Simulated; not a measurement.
**ZrO2 under changes of volume**

One of the cells (10.990 Å³/atom); the others are scaled copies at fixed shape and fractional positions:

```xyz
3
Lattice="0.0000 2.5451 2.5451 2.5451 0.0000 2.5451 2.5451 2.5451 0.0000" Properties=species:S:1:pos:R:3 pbc="T T T"
Zr    0.0000    0.0000    0.0000
O     3.8176    3.8176    3.8176
O     1.2725    1.2725    1.2725
```

Measurements of this composition are mostly on another form, of space group No. 14.

```yaml
Program: an electronic-structure code
Functional: r2SCAN
Potentials_or_basis: all-electron LAPW, scalar-relativistic
Cutoff: 290 eV (chosen from the basis error)
Basis_error_allowed: 0.002 eV/atom
k_mesh: 9 × 9 × 9
Occupations: fermi-dirac, width 0.05 eV
Spin: no spin polarisation
```

| volume (Å³/atom) | energy over the lowest point (meV/atom) | pressure (GPa) | gap on the mesh (eV) |
| --- | --- | --- | --- |
| 10.331 | 34.13 | 17.8 | 4.13 |
| 10.551 | 14.40 | 11.1 | 4.06 |
| 10.770 | 3.30 | 5.1 | 4.00 |
| 10.990 | 0.00 | -0.2 | 3.93 |
| 11.210 | 3.74 | -5.1 | 3.87 |
| 11.430 | ? | ? | ? |
| 11.650 | 29.61 | -13.5 | 3.75 |

**Question.** What does the run at 11.430 Å³/atom give?

**Answer.** Energy over the lowest point 13.82 meV/atom; pressure -9.5 GPa; gap on the mesh 3.81 eV.

Worked out: A Birch-Murnaghan fit of order 3 (a polynomial in V^(-2/3)) to the other rows has its minimum at 10.98 Å³/atom with B0 = V·E''(V) = 257 GPa and B' = 4.2. It gives 13.81 meV/atom at 11.430 Å³/atom, against the run's 13.82, and -dE/dV = -9.5 GPa, against -9.5. A straight line through the other rows of the gap, of slope -3.16 eV per unit of ln V, gives 3.81 eV, against the run's 3.81.

Energies are extrapolated to zero smearing.

Caveats: an odd mesh through Γ misses points on the zone boundary, where band edges often lie. Spin-orbit coupling on Zr is left out.

The runs don't all hold the same shells in valence.

Timing: 7 timed runs behind this (r2SCAN single point; inputs of 3 atoms) took 9 to 10 s of wall time each (median 9.6 s), on 2 threads of Intel Xeon Platinum 8375C (Ice Lake). Launch command: `dft run input.yaml --threads 2 --pin off --max-ram 6144MiB --backend cpu --events-out ev --progress --plain --runs-dir out`. The hosts were shared with other jobs. The program was a development build.
